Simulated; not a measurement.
# CuTe (Pmmn): one cell, many starting occupations (series 2), part 3 of 3

Aim: start the open shells of CuTe (Pmmn) from different occupation matrices at one fixed cell, and see in which states the SCF ends. Cell and atoms stay fixed.

DFT PBE+U (U_eff = 4 eV on Cu d), plane waves, PAW. The steps go on from the part before.

## Step 5: Random orbitals: single harmonics, first filling

input.yaml reads:

```yaml
crystal:
  lattice:
    - [3.09999976, 0.0, 0.0]
    - [0.0, 4.01999969, 0.0]
    - [0.0, 0.0, 6.85999947]
  atoms:
    - { symbol: Cu, position: [0.0, 0.5, 0.449], spin: 1.0, spin_axis: [0.57735, 0.57735, 0.57735] }
    - { symbol: Cu, position: [0.5, 0.0, 0.551], spin: 1.0, spin_axis: [-0.57735, -0.57735, -0.57735] }
    - { symbol: Te, position: [0.0, 0.0, 0.223] }
    - { symbol: Te, position: [0.5, 0.5, 0.777] }
basis:
  ecutwfc: 420
  ecutrho_ratio: 4
kpoints:
  mp_grid: { grid: [6, 5, 3] }
hamiltonian:
  xc: pbe
  hubbard:
    sites:
      - { site: 0, l: d, u_eff: 4.0, starting_ns: [{ occupation_matrix: s0 }] }
      - { site: 1, l: d, u_eff: 4.0, starting_ns: [{ occupation_matrix: s1 }] }
    occupation_matrices:
      s0:
        spinor_matrix:
          - [[0.97, 0.0], [0.0, 0.0], [0.0, 0.0], [0.0, 0.0], [0.0, 0.0], [0.0, 0.0], [0.0, 0.0], [0.0, 0.0], [0.0, 0.0], [0.0, 0.0]]
          - [[0.0, 0.0], [0.97, 0.0], [0.0, 0.0], [0.0, 0.0], [0.0, 0.0], [0.0, 0.0], [0.0, 0.0], [0.0, 0.0], [0.0, 0.0], [0.0, 0.0]]
          - [[0.0, 0.0], [0.0, 0.0], [0.76924, 0.0], [0.0, 0.0], [0.0, 0.0], [0.0, 0.0], [0.0, 0.0], [0.27424, -0.27424], [0.0, 0.0], [0.0, 0.0]]
          - [[0.0, 0.0], [0.0, 0.0], [0.0, 0.0], [0.97, 0.0], [0.0, 0.0], [0.0, 0.0], [0.0, 0.0], [0.0, 0.0], [0.0, 0.0], [0.0, 0.0]]
          - [[0.0, 0.0], [0.0, 0.0], [0.0, 0.0], [0.0, 0.0], [0.97, 0.0], [0.0, 0.0], [0.0, 0.0], [0.0, 0.0], [0.0, 0.0], [0.0, 0.0]]
          - [[0.0, 0.0], [0.0, 0.0], [0.0, 0.0], [0.0, 0.0], [0.0, 0.0], [0.97, 0.0], [0.0, 0.0], [0.0, 0.0], [0.0, 0.0], [0.0, 0.0]]
          - [[0.0, 0.0], [0.0, 0.0], [0.0, 0.0], [0.0, 0.0], [0.0, 0.0], [0.0, 0.0], [0.97, 0.0], [0.0, 0.0], [0.0, 0.0], [0.0, 0.0]]
          - [[0.0, 0.0], [0.0, 0.0], [0.27424, 0.27424], [0.0, 0.0], [0.0, 0.0], [0.0, 0.0], [0.0, 0.0], [0.22076, 0.0], [0.0, 0.0], [0.0, 0.0]]
          - [[0.0, 0.0], [0.0, 0.0], [0.0, 0.0], [0.0, 0.0], [0.0, 0.0], [0.0, 0.0], [0.0, 0.0], [0.0, 0.0], [0.97, 0.0], [0.0, 0.0]]
          - [[0.0, 0.0], [0.0, 0.0], [0.0, 0.0], [0.0, 0.0], [0.0, 0.0], [0.0, 0.0], [0.0, 0.0], [0.0, 0.0], [0.0, 0.0], [0.97, 0.0]]
      s1:
        spinor_matrix:
          - [[0.97, 0.0], [0.0, 0.0], [0.0, 0.0], [0.0, 0.0], [0.0, 0.0], [0.0, 0.0], [0.0, 0.0], [0.0, 0.0], [0.0, 0.0], [0.0, 0.0]]
          - [[0.0, 0.0], [0.97, 0.0], [0.0, 0.0], [0.0, 0.0], [0.0, 0.0], [0.0, 0.0], [0.0, 0.0], [0.0, 0.0], [0.0, 0.0], [0.0, 0.0]]
          - [[0.0, 0.0], [0.0, 0.0], [0.97, 0.0], [0.0, 0.0], [0.0, 0.0], [0.0, 0.0], [0.0, 0.0], [0.0, 0.0], [0.0, 0.0], [0.0, 0.0]]
          - [[0.0, 0.0], [0.0, 0.0], [0.0, 0.0], [0.22076, 0.0], [0.0, 0.0], [0.0, 0.0], [0.0, 0.0], [0.0, 0.0], [-0.27424, 0.27424], [0.0, 0.0]]
          - [[0.0, 0.0], [0.0, 0.0], [0.0, 0.0], [0.0, 0.0], [0.97, 0.0], [0.0, 0.0], [0.0, 0.0], [0.0, 0.0], [0.0, 0.0], [0.0, 0.0]]
          - [[0.0, 0.0], [0.0, 0.0], [0.0, 0.0], [0.0, 0.0], [0.0, 0.0], [0.97, 0.0], [0.0, 0.0], [0.0, 0.0], [0.0, 0.0], [0.0, 0.0]]
          - [[0.0, 0.0], [0.0, 0.0], [0.0, 0.0], [0.0, 0.0], [0.0, 0.0], [0.0, 0.0], [0.97, 0.0], [0.0, 0.0], [0.0, 0.0], [0.0, 0.0]]
          - [[0.0, 0.0], [0.0, 0.0], [0.0, 0.0], [0.0, 0.0], [0.0, 0.0], [0.0, 0.0], [0.0, 0.0], [0.97, 0.0], [0.0, 0.0], [0.0, 0.0]]
          - [[0.0, 0.0], [0.0, 0.0], [0.0, 0.0], [-0.27424, -0.27424], [0.0, 0.0], [0.0, 0.0], [0.0, 0.0], [0.0, 0.0], [0.76924, 0.0], [0.0, 0.0]]
          - [[0.0, 0.0], [0.0, 0.0], [0.0, 0.0], [0.0, 0.0], [0.0, 0.0], [0.0, 0.0], [0.0, 0.0], [0.0, 0.0], [0.0, 0.0], [0.97, 0.0]]
    ns_hold: { iters: 12 }
scf:
  occupations: { method: gaussian, width: 0.05 }
  lower_state_search: "off"
  max_iter: 150
output:
  forces: true
  stress: true
  eigenvalues: true
  populations: true
  hubbard: { sites: [{ site: 0, l: d }, { site: 1, l: d }] }
magnetization:
  noncollinear: true
  spin_orbit: true
```

The typed matrices put 0.97 on the chosen orbitals and 0.02 on the others, and are held for 12 cycles. This run includes spin–orbit coupling.

Run with:

```bash
dft run input.yaml --threads 4 --pin off --max-ram 6144MiB --backend cpu --events-out ev --progress --plain --runs-dir out
```

Log, cut to the lines that bear on the results:

```text
Warning: crystal.symmetry: narrowed to the stabiliser of the occupation matrices — unitary ops 1 → 1, anti-unitary 1 → 0; lowered by the specified shells (site 0, l: d), (site 1, l: d); largest admitted image defect 4.4e-16, smallest excluded 7.5e-1 — at a splitting's scale: the group the [...]
Warning: output.stress: scf.convergence.dr2_threshold = 1e-7 eV (the SCF's general default) is looser than the 4e-10 eV advised for a printed stress (1e-10 eV for each atom of the cell: 4). What an SCF threshold leaves in a stress goes as its square root, and in the free energy as the [...]
Warning: RAYON_NUM_THREADS=4 ignored (pool sized by the plan → 4); use --threads N
Cu: projections on atomic orbitals take those of the free atom [Ne] 3s2 3p6 3d10 4s1, of charge +0.00 (hamiltonian.pseudopotentials.projection_atoms); the dataset's partial waves leave at most 2.0e-9 of an orbital's norm unspanned inside its sphere
[...]
WARN: the starting moments were not kept: the SCF closed with an absolute magnetisation of 8.5e-6 μB, where they sum to 2 μB in size (2 sites). That is at most 0.1 of that sum. Measured as dr2_m measures the in/out step, that magnetisation stands 4.7e-12 eV from none, at or under the [...]
WARN: hamiltonian.hubbard: on 2 of 2 specified blocks the occupation matrix of this SCF's result fails the test of the specified filling. At site 0 (sites count from 0 in the list of atoms of the cell that this SCF solves) the least filled combination of the orbitals specified full has [...]
--- Löwdin populations: 4 sites ---
  site symbol       q [e]
     0     Cu     18.5872
     1     Cu     18.5872
     2     Te     16.2021
     3     Te     16.2021
  spilling = 0.006020 (of n_electrons = 70.000000)
--- Occupation matrices: 2 shells (run DFT+U table (all-electron-ortho-atomic); ε = 4.83e-4) ---
  Cu0 d_3D: site group C2v (mm2)
  Cu0 d_3D spinor Tr n = 9.8486  λ = 0.974 0.974 0.985 0.985 0.985 0.985 0.988 0.988 0.993 0.993  [2× yz 0.99 E1/2(1.00) | 4× xy 0.50 E1/2(1.00) | 2× z2 0.95 E1/2(1.00) | 2× x2-y2 0.99 E1/2(1.00)]
  specified occupation → Cu0 d_3D spinor: matrix, ‖Δ‖_F = 0.9552, Tr Δ = -1.0986, displaced = 0.5493, d_λ = 0.9551; orbital distance = 0.7158
  Cu1 d_3D: site group C2v (mm2)
  Cu1 d_3D spinor Tr n = 9.8486  λ = 0.974 0.974 0.985 0.985 0.985 0.985 0.988 0.988 0.993 0.993  [2× yz 0.99 E1/2(1.00) | 4× xy 0.50 E1/2(1.00) | 2× z2 0.95 E1/2(1.00) | 2× x2-y2 0.99 E1/2(1.00)]
  specified occupation → Cu1 d_3D spinor: matrix, ‖Δ‖_F = 0.9737, Tr Δ = -1.0986, displaced = 0.5493, d_λ = 0.9551; orbital distance = 1.2245
  Tr n, λ and their labels are of the run-group-symmetrised matrices; stabiliser: 16 of 16 elements of G0×{1,Θ} (closed), max defect 1.2e-6 at τ = 1.0e-4
```

It took 2.5 min on 4 threads of Arm Neoverse V2, shared host; peak memory 1.9 GiB.

It ends with no gap, pressure 6.3 GPa, no moment over 0.05 μB in any sphere, largest force component 0.64 eV/Å, 1 symmetry operation imposed. The program reports that the typed filling wasn't kept.

The shells' filling, with natural orbitals sorted by occupation:

```
         shell     channel  electrons  over 0.8  0.2 to 0.8  under 0.2
Cu 3d (atom 1)  both spins       9.85        10           0          0
```

## Step 6: Random orbitals: fully mixed, one electron more

Edit input.yaml of step 5 so:

```diff
@@ -6,4 +6,4 @@
   atoms:
-    - { symbol: Cu, position: [0.0, 0.5, 0.449], spin: 1.0, spin_axis: [0.57735, 0.57735, 0.57735] }
-    - { symbol: Cu, position: [0.5, 0.0, 0.551], spin: 1.0, spin_axis: [-0.57735, -0.57735, -0.57735] }
+    - { symbol: Cu, position: [0.0, 0.5, 0.449], spin: 0.3, spin_axis: [0.57735, 0.57735, 0.57735] }
+    - { symbol: Cu, position: [0.5, 0.0, 0.551], spin: 0.3, spin_axis: [-0.57735, -0.57735, -0.57735] }
     - { symbol: Te, position: [0.0, 0.0, 0.223] }
@@ -26,3 +26,3 @@
           - [[0.0, 0.0], [0.97, 0.0], [0.0, 0.0], [0.0, 0.0], [0.0, 0.0], [0.0, 0.0], [0.0, 0.0], [0.0, 0.0], [0.0, 0.0], [0.0, 0.0]]
-          - [[0.0, 0.0], [0.0, 0.0], [0.76924, 0.0], [0.0, 0.0], [0.0, 0.0], [0.0, 0.0], [0.0, 0.0], [0.27424, -0.27424], [0.0, 0.0], [0.0, 0.0]]
+          - [[0.0, 0.0], [0.0, 0.0], [0.97, 0.0], [0.0, 0.0], [0.0, 0.0], [0.0, 0.0], [0.0, 0.0], [0.0, 0.0], [0.0, 0.0], [0.0, 0.0]]
           - [[0.0, 0.0], [0.0, 0.0], [0.0, 0.0], [0.97, 0.0], [0.0, 0.0], [0.0, 0.0], [0.0, 0.0], [0.0, 0.0], [0.0, 0.0], [0.0, 0.0]]
@@ -31,3 +31,3 @@
           - [[0.0, 0.0], [0.0, 0.0], [0.0, 0.0], [0.0, 0.0], [0.0, 0.0], [0.0, 0.0], [0.97, 0.0], [0.0, 0.0], [0.0, 0.0], [0.0, 0.0]]
-          - [[0.0, 0.0], [0.0, 0.0], [0.27424, 0.27424], [0.0, 0.0], [0.0, 0.0], [0.0, 0.0], [0.0, 0.0], [0.22076, 0.0], [0.0, 0.0], [0.0, 0.0]]
+          - [[0.0, 0.0], [0.0, 0.0], [0.0, 0.0], [0.0, 0.0], [0.0, 0.0], [0.0, 0.0], [0.0, 0.0], [0.97, 0.0], [0.0, 0.0], [0.0, 0.0]]
           - [[0.0, 0.0], [0.0, 0.0], [0.0, 0.0], [0.0, 0.0], [0.0, 0.0], [0.0, 0.0], [0.0, 0.0], [0.0, 0.0], [0.97, 0.0], [0.0, 0.0]]
@@ -39,3 +39,3 @@
           - [[0.0, 0.0], [0.0, 0.0], [0.97, 0.0], [0.0, 0.0], [0.0, 0.0], [0.0, 0.0], [0.0, 0.0], [0.0, 0.0], [0.0, 0.0], [0.0, 0.0]]
-          - [[0.0, 0.0], [0.0, 0.0], [0.0, 0.0], [0.22076, 0.0], [0.0, 0.0], [0.0, 0.0], [0.0, 0.0], [0.0, 0.0], [-0.27424, 0.27424], [0.0, 0.0]]
+          - [[0.0, 0.0], [0.0, 0.0], [0.0, 0.0], [0.97, 0.0], [0.0, 0.0], [0.0, 0.0], [0.0, 0.0], [0.0, 0.0], [0.0, 0.0], [0.0, 0.0]]
           - [[0.0, 0.0], [0.0, 0.0], [0.0, 0.0], [0.0, 0.0], [0.97, 0.0], [0.0, 0.0], [0.0, 0.0], [0.0, 0.0], [0.0, 0.0], [0.0, 0.0]]
@@ -44,3 +44,3 @@
           - [[0.0, 0.0], [0.0, 0.0], [0.0, 0.0], [0.0, 0.0], [0.0, 0.0], [0.0, 0.0], [0.0, 0.0], [0.97, 0.0], [0.0, 0.0], [0.0, 0.0]]
-          - [[0.0, 0.0], [0.0, 0.0], [0.0, 0.0], [-0.27424, -0.27424], [0.0, 0.0], [0.0, 0.0], [0.0, 0.0], [0.0, 0.0], [0.76924, 0.0], [0.0, 0.0]]
+          - [[0.0, 0.0], [0.0, 0.0], [0.0, 0.0], [0.0, 0.0], [0.0, 0.0], [0.0, 0.0], [0.0, 0.0], [0.0, 0.0], [0.97, 0.0], [0.0, 0.0]]
           - [[0.0, 0.0], [0.0, 0.0], [0.0, 0.0], [0.0, 0.0], [0.0, 0.0], [0.0, 0.0], [0.0, 0.0], [0.0, 0.0], [0.0, 0.0], [0.97, 0.0]]
```

At this filling each channel is wholly full or empty, so no choice of orbitals remains. The typed matrices put 0.97 on the chosen orbitals and 0.02 on the others, and are held for 12 cycles. This run includes spin–orbit coupling.

Run with:

```bash
dft run input.yaml --threads 4 --pin off --max-ram 6144MiB --backend cpu --events-out ev --progress --plain --runs-dir out
```

Log, cut to the lines that bear on the results:

```text
Warning: output.stress: scf.convergence.dr2_threshold = 1e-7 eV (the SCF's general default) is looser than the 4e-10 eV advised for a printed stress (1e-10 eV for each atom of the cell: 4). What an SCF threshold leaves in a stress goes as its square root, and in the free energy as the [...]
Warning: RAYON_NUM_THREADS=4 ignored (pool sized by the plan → 4); use --threads N
Cu: projections on atomic orbitals take those of the free atom [Ne] 3s2 3p6 3d10 4s1, of charge +0.00 (hamiltonian.pseudopotentials.projection_atoms); the dataset's partial waves leave at most 2.0e-9 of an orbital's norm unspanned inside its sphere
[...]
WARN: the starting moments were not kept: the SCF closed with an absolute magnetisation of 1.2e-7 μB, where they sum to 0.6 μB in size (2 sites). That is at most 0.1 of that sum. Measured as dr2_m measures the in/out step, that magnetisation stands 1.4e-15 eV from none, at or under the [...]
  Cu0 d_3D: site group C2v (mm2)
  Cu0 d_3D spinor Tr n = 9.8486  λ = 0.974 0.974 0.985 0.985 0.985 0.985 0.988 0.988 0.993 0.993  [2× yz 0.99 E1/2(1.00) | 4× xy 0.50 E1/2(1.00) | 2× z2 0.95 E1/2(1.00) | 2× x2-y2 0.99 E1/2(1.00)]
  specified occupation → Cu0 d_3D spinor: matrix, ‖Δ‖_F = 0.0510, Tr Δ = -0.1486, displaced = 0.0743, d_λ = 0.0510; orbital distance = 0.0000
  Cu1 d_3D: site group C2v (mm2)
  Cu1 d_3D spinor Tr n = 9.8486  λ = 0.974 0.974 0.985 0.985 0.985 0.985 0.988 0.988 0.993 0.993  [2× yz 0.99 E1/2(1.00) | 4× xy 0.50 E1/2(1.00) | 2× z2 0.95 E1/2(1.00) | 2× x2-y2 0.99 E1/2(1.00)]
  specified occupation → Cu1 d_3D spinor: matrix, ‖Δ‖_F = 0.0510, Tr Δ = -0.1486, displaced = 0.0743, d_λ = 0.0510; orbital distance = 0.0000
  Tr n, λ and their labels are of the run-group-symmetrised matrices; stabiliser: 16 of 16 elements of G0×{1,Θ} (closed), max defect 2.1e-9 at τ = 3.8e-4
```

Wall time 2.1 min (4 threads of Arm Neoverse V2, shared host); peak memory 1.9 GiB.

End state: no gap, pressure 6.3 GPa, no moment over 0.05 μB in any sphere, largest force component 0.64 eV/Å, 1 symmetry operation imposed.

The shells' filling, with natural orbitals sorted by occupation:

```csv
shell,channel,electrons,over 0.8,0.2 to 0.8,under 0.2
Cu 3d (atom 1),both spins,9.85,10,0,0
```

## Step 7: Results

The summary covers parts 1 to 3.

Energies count from the lowest free state with spin–orbit coupling and have the smearing extrapolated to zero.

| start | energy (meV/atom) | gap (eV) | pressure (GPa) | largest moment (μB) | SCF cycles | time |
| --- | --- | --- | --- | --- | --- | --- |
| natural orbitals of the symmetric run, filled by rank (earlier series) | 0.0 | metal | 6.3 | 0.00 | 23 | 2.3 min |
| random orbitals: fully mixed, first filling | 0.0 | metal | 6.3 | 0.00 | 27 | 2.7 min |
| random orbitals: single harmonics, first filling | 0.0 | metal | 6.3 | 0.00 | 27 | 2.5 min |
| random orbitals: fully mixed, one electron more | 0.0 | metal | 6.3 | 0.00 | 19 | 2.1 min |
| from atoms, default search | 0.0 | metal | 6.3 | 0.00 | 14 | 94 s |
| random orbitals: single harmonics, second filling | 0.0 | metal | 6.3 | 0.00 | 25 | 2.5 min |

The 6 free runs with spin–orbit coupling end within about 1 meV/atom of each other. The run with the program's default settings reaches the lowest one found. The lowest state found need not be the ground state, and the geometry wasn't relaxed for any of them.
